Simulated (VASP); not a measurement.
An input for VASP 6.6.1 (SbAs):

run.py

```python
from ase.calculators.vasp import Vasp
from ase.dft.bandgap import bandgap
from ase.io import read

atoms = read('POSCAR')
calc = Vasp(
    directory='calc',
    xc='lda',
    pp='LDA',
    setups='minimal',
    prec='Accurate',
    encut=700,
    ediff=1e-07,
    ismear=0,
    sigma=0.05,
    lreal=False,
    lasph=True,
    nelm=60,
    algo='Normal',
    isif=2,
    lwave=False,
    lcharg=True,
    ivdw=13,
    kpts=[8, 8, 8],
    gamma=True,
    nbands=17,
    nelect=9.5,
)
atoms.calc = calc

print('energy (eV):', atoms.get_potential_energy())
print('free energy (eV):', atoms.get_potential_energy(force_consistent=True))
efermi = calc.get_fermi_level()
print('Fermi level (eV):', efermi)
path = atoms.cell.bandpath(npoints=40, eps=1e-4)
print('path:', path.path)
calc.set(kpts=path.kpts, reciprocal=True, icharg=11, isym=0, lcharg=False)
calc.calculate(atoms)
print('gap on the path (eV):', bandgap(calc, efermi=efermi)[0])
print('direct gap on the path (eV):', bandgap(calc, efermi=efermi, direct=True)[0])
```

POSCAR

```
SbAs
1.0
    2.0127500000      1.1620617543      3.6123333333
   -2.0127500000      1.1620617543      3.6123333333
    0.0000000000     -2.3241235086      3.6123333333
Sb As
1 1
Direct
    0.5000000000      0.5000000000      0.5000000000
    0.0000000000      0.0000000000      0.0000000000
```

Potentials or basis: VASP PAW LDA potentials, release 64 (Sb, As).

The run is started by

```console
$ python run.py
```

Task: What does the program do with it?

Result: The run stopped without a result. It printed:

Output:

```text
Traceback (most recent call last):
  ...
ase.calculators.calculator.CalculationFailed: vasp in <dir> returned an error: 1 stderr is in vasp.out
```

OUTCAR:

```text
ENCUT = 700.000000
   NELECT = 9.500000
   EDIFF = 1.00e-07
   PREC = Accurate
   ISIF = 2
   ISMEAR = 0
   NELM = 60
   IVDW = 13
   LASPH = .TRUE.
   LREAL = .FALSE.
```

Among its messages:

```text
The xc functional is not supported. VDW_S6, VDW_S8, VDW_A1 and VDW_A2 have to be defined in INCAR. ---->  I REFUSE TO CONTINUE WITH THIS SICK JOB ... BYE!!! <----
```

Cost: the LDA+D4 band structure behind this (2 atoms in its input) lasted 2.8 s of wall time on one MPI rank of Intel Xeon Platinum 8488C (Sapphire Rapids). The host was shared with other jobs, which can slow a run.
